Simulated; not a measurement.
The geometry is COD entry 1538368, unchecked; take it as a test cell. It is an old determination, and later ones may differ.

SrSnO₃: DFT, PBE, all-electron PAW with datasets made for the crystal, scalar-relativistic.

```yaml
crystal:
  lattice:
    - [4.0254, 0.0, 0.0]
    - [0.0, 4.0254, 0.0]
    - [0.0, 0.0, 4.0254]
  atoms:
    - { symbol: Sr, position: [0.5, 0.5, 0.5] }
    - { symbol: Sn, position: [0.0, 0.0, 0.0] }
    - { symbol: O, position: [0.5, 0.0, 0.0] }
    - { symbol: O, position: [0.0, 0.5, 0.0] }
    - { symbol: O, position: [0.0, 0.0, 0.5] }
kpoints:
  mp_grid: { grid: [6, 6, 6] }
  band_path:
    path:
      - [0.0, 0.0, 0.0]
      - [0.0, 0.5, 0.0]
      - [0.5, 0.5, 0.0]
      - [0.0, 0.0, 0.0]
      - [0.5, 0.5, 0.5]
      - [0.0, 0.5, 0.0]
      - [0.5, 0.5, 0.5]
      - [0.5, 0.5, 0.0]
    npoints: 8
scf:
  occupations: { method: fermi_dirac, width: 0.01 }
hamiltonian:
  xc: pbe
  pseudopotentials: { kind: all_electron, datasets: crystal }
output:
  forces: true
  stress: true
  eigenvalues: true
  efg: { contact_densities: true }
```

Output:

```
hamiltonian.pseudopotentials.datasets: crystal makes datasets for this crystal and solves the spheres of its atoms anew in each pass: cutoff 500.0 eV, the density's 2000.0 eV; for an error of 0.50 meV an atom under PBE, 2.5 meV for the cell; an energy difference from a run of another recipe may be off by several times the error for the cell, under r2SCAN by more, where some 0.1 meV an atom stays at smaller errors; O in spheres of 0.894 Å, 6 of its electrons in bands; Sr in spheres of 1.376 Å, 10 of its electrons in bands; Sn in spheres of 1.117 Å, 14 of its electrons in bands, 8 on its site; only band paths and densities of states list, in semicore columns, the levels of the semicore shells that are solved separately: 4s of Sn, 4p of Sn
Sr, Sn: output.efg is read without spin–orbit coupling, which moves field gradients at and beside such atoms by some per cent and up to a factor of two; PAW files take it under magnetization.noncollinear and magnetization.spin_orbit
Engine: dft
Pseudopotentials: kind: all_electron
Pseudopotential: Sr, paw, valence charge 10, recommended cutoff 500 eV (normal), Koelling and Harmon's equation, gaussian nucleus
Pseudopotential: Sn, paw, valence charge 22, recommended cutoff 500 eV (normal), Koelling and Harmon's equation, gaussian nucleus
Pseudopotential: O, paw, valence charge 6, recommended cutoff 500 eV (normal), Koelling and Harmon's equation, gaussian nucleus
Functional definition: PBE
  parameter kappa = 0.804
  parameter beta = 0.06672455060314922
  exchange = pbe_x(kappa = kappa, mu = beta*pi^2/3)
  correlation = pbe_c(beta = beta)
Crystal: 5 atoms, lattice volume = 65.227 Å³
Basis set: ecut = 500 eV, 1647 PW (Γ), exchange–correlation on 60×60×60 points (8 copies of the dense FFT grid, shifted against one another)
Bands: 26, of which v1, the nominal top of the filled ones, is band 21 counted from 1 (20 counted from 0)
Symmetry: 48 space group operations
Space group: Pm-3m (ITA 221), of the structure as read, at distance tolerance 4.0e-5 Å
k-points: 20 of 216
Non-local potential: Sr, projectors of the file, l = 0: 2, l = 1: 2, l = 2: 2
Non-local potential: Sn, projectors of the file, l = 0: 1, l = 1: 1, l = 2: 2
Non-local potential: O, projectors of the file, l = 0: 1, l = 1: 2
PAW form: soft (Blöchl's): semilocal exchange-correlation on the pseudo side does not see the compensation charge
PAW one-centre angular grid: Sr, 110 points (default); XC on its mesh's 1893 points in the sphere
PAW one-centre angular grid: Sn, 590 points (default); XC on its mesh's 1795 points in the sphere
PAW one-centre angular grid: O, 110 points (default); XC on its mesh's 1907 points in the sphere
Initial density: superposition of atomic densities (neutral atoms: chi_scale 0, normalization atom)
Initial wavefunctions: pseudopotential atomic-orbital guess
Functional: x = pbe(κ = 0.804, μ = 0.2195149727645171), c = pbe(β = 0.06672455060314922)
iter 1 solved again at ethr=3.96e-2 eV; its pass at ethr=1.00e-1 eV (dr2=1.66e1 eV) is discarded
SCF iter   1: F=—  HF=-260761.481320 eV  |F-HF|=—  |Δ(HF+E_count)|=         —  Δρ=1.61e-1  dr2=1.66e1  ethr=3.96e-2  ⟨swp⟩=2.2  Hψ=2615  notcnv=0
preconditioner: auto → Resta (q_TF=auto, 2.535 Å⁻¹)  ε∞=3.4  [insulator: Δε(μ)=4.278 eV  Ē_g=19.388 eV  σ=0.010 eV  W_gap=1.00  n_scr=18 (ndim 8)  ℏωp=29.8 eV  f_vac=0.000  D(μ)=0.00/eV (n_scr^D=0)  ε∞_Penn≈3.4]
iter 2 solved again at ethr=1.50e-3 eV; its pass at ethr=3.95e-2 eV (dr2=6.31e-1 eV) is discarded
SCF iter   2: F=—  HF=-260757.032872 eV  |F-HF|=—  |Δ(HF+E_count)|=    4.45e0  Δρ=4.81e-2  dr2=6.26e-1  ethr=1.50e-3  ⟨swp⟩=3.8  Hψ=2435  notcnv=0  defer=9
SCF iter   3: F=—  HF=-260756.922770 eV  |F-HF|=—  |Δ(HF+E_count)|=   1.10e-1  Δρ=2.43e-2  dr2=2.21e-1  ethr=1.49e-3  ⟨swp⟩=2.8  Hψ=1059  notcnv=0  defer=8
SCF iter   4: F=—  HF=-260756.904602 eV  |F-HF|=—  |Δ(HF+E_count)|=   1.82e-2  Δρ=6.16e-3  dr2=1.29e-2  ethr=5.26e-4  ⟨swp⟩=4.2  Hψ=1320  notcnv=0  defer=9
SCF iter   5: F=—  HF=-260756.908031 eV  |F-HF|=—  |Δ(HF+E_count)|=   3.43e-3  Δρ=8.76e-4  dr2=2.51e-4  ethr=3.07e-5  ⟨swp⟩=5.6  Hψ=1317  notcnv=0  defer=8
SCF iter   6: F=—  HF=-260756.908071 eV  |F-HF|=—  |Δ(HF+E_count)|=   3.99e-5  Δρ=1.66e-4  dr2=1.64e-5  ethr=5.98e-7  ⟨swp⟩=3.7  Hψ=1539  notcnv=0  defer=8
SCF iter   7: F=—  HF=-260756.908371 eV  |F-HF|=—  |Δ(HF+E_count)|=   3.00e-4  Δρ=5.53e-5  dr2=2.61e-6  ethr=3.91e-8  ⟨swp⟩=3.2  Hψ=1212  notcnv=0  defer=4
SCF iter   8: F=-260756.908375 eV  HF=-260756.908374 eV  |F-HF|=8.75e-8  |Δ(HF+E_count)|=   3.13e-6  Δρ=1.03e-5  dr2=8.24e-8  ethr=6.21e-9  ⟨swp⟩=3.2  Hψ=1245  notcnv=0  defer=4
SCF 1 converged in 8 iterations: F = -260756.908372 eV  dr2 = 8.24e-8
  Residual-converged pass: ⟨swp⟩=4.0  Hψ=1423  notcnv=0  max |occ|·‖R‖ = 6.6e-6 eV (tolerance 6.7e-6 eV)  dr2=8.02e-8  dr2_onsite=1.67e-8  max |Δocc| = 0.0e0
  greatest PAW one-centre occupation: 0.987 electrons in one spin orbital (limit 2), on the Sr atom at site 0 (counted from 0), in its partial waves of l = 0
NSCF: frozen V_eff on 57 k-points
SCF converged after 8 iterations
Free energy (F): -260756.908372 eV
Harris-Foulkes:  -260756.908372 eV  (|F-HF|=8.75e-8)
Internal energy: -260756.908372 eV  (E = F + TS)
E sigma→0 (E₀):  -260756.908372 eV
Past the cutoff: the bands carry plane waves up to 1.75 times it, of which those up to 1.5 times it add -0.000119 eV an atom, each by itself; the spheres take 0.000078 eV an atom off the energy for waves past 1.75 times it
By the cutoff:   a pressure is off by up to 0.005 GPa (1.2 times the spheres' own share and the shells' term, over an atom's volume, and 0.004 GPa: a bound that held against runs at twice the plane waves)
Past the cutoffs: a stress includes 0.0020 GPa for waves and charges beyond them, in addition to the slope of what the spheres take
In the spheres:  the bands' charges fall short by 1.1e-6 e at most (sound up to 1e-3), those of shells solved beside the bands by 6.8e-8 e (sound up to 5e-4)
Fermi energy:    12.857120 eV
--- Per-component energies (eV) ---
  The terms above E_closure are by the made datasets' own strengths, without shells solved beside the bands.
--- Forces (eV/Å), atoms counted from 1 ---
  atom   1  Sr     0.00000000    -0.00000000    -0.00000000
  atom   2  Sn    -0.00000000     0.00000000     0.00000000
  atom   3  O      0.00000000    -0.00000000     0.00000000
  atom   4  O      0.00000000    -0.00000000     0.00000000
  atom   5  O      0.00000000     0.00000000     0.00000000
  max |Σ_I F_I| component: 2.12e-29 eV/Å
--- Stress (GPa, compression-positive) ---
        9.832149      -0.000000       0.000000
        0.000000       9.832149       0.000000
        0.000000       0.000000       9.832149
  P = ⅓ Tr σ = 9.8321 GPa (98.321 kbar)
  It holds what live shells' own plane waves past their cutoff add
--- PAW observables at the nuclei: V_zz in 10²¹ V/m², potentials from the cell's mean, atoms counted from 1 ---
  atom   1  Sr V_zz =    +0.000000   η = 0.0000   by run symmetry: forbidden
            electrostatic potential = -5513.147833 V   contact ρ = 401132.052915 e/Å³
  atom   2  Sn V_zz =    +0.000000   η = 0.0000   by run symmetry: forbidden
            electrostatic potential = -8174.707785 V   contact ρ = 1236135.871554 e/Å³
  atom   3  O  V_zz =    +8.516366   η = 0.0000   by run symmetry: allowed
            electrostatic potential = -627.870860 V   contact ρ = 2157.117191 e/Å³
  atom   4  O  V_zz =    +8.516366   η = 0.0000   by run symmetry: allowed
            electrostatic potential = -627.870860 V   contact ρ = 2157.117196 e/Å³
  atom   5  O  V_zz =    +8.516366   η = 0.0000   by run symmetry: allowed
            electrostatic potential = -627.870860 V   contact ρ = 2157.117168 e/Å³
--- Band table (eV; the first three rows and the last of 20) ---
  k-point 0: bands = ["-20.9944", "-8.7585", "-8.7585", "-7.6891", "-7.6891", "-7.6891", "-6.3180", "-2.9841", "-2.9841", "-2.9841", "-2.6812", "-2.6812", "6.9049", "6.9049", "6.9049", "10.8317", "10.8317", "10.8317", "11.1060", "11.1060", "11.1060", "13.7502", "17.2325"]
  k-point 1: bands = ["-20.9906", "-8.7572", "-8.6711", "-7.6959", "-7.6959", "-7.6889", "-6.2546", "-3.3555", "-2.9699", "-2.9699", "-2.6747", "-2.6473", "6.9385", "6.9385", "7.0220", "10.5247", "10.6358", "10.7493", "10.7493", "11.0365", "11.0365", "14.7111", "17.6203"]
  k-point 2: bands = ["-20.9830", "-8.7546", "-8.4972", "-7.7094", "-7.7094", "-7.6884", "-5.9845", "-4.2049", "-2.9416", "-2.9416", "-2.6617", "-2.5935", "7.0024", "7.0024", "7.3015", "9.6699", "10.2898", "10.6380", "10.6380", "10.8643", "10.8643", "16.5671", "18.4699"]
  k-point 19: bands = ["-20.9539", "-8.0206", "-8.0206", "-7.7459", "-7.7459", "-7.7459", "-4.8215", "-4.8215", "-4.8215", "-3.1332", "-3.1332", "-3.1332", "2.7969", "9.4350", "9.4350", "9.4350", "11.3678", "11.3678", "11.9504", "11.9504", "11.9504", "17.6316", "17.6316"]
```

Timing: the run behind this (5 atoms in its input) took 33 s on 2 threads (processor not recorded). The program was a development build.
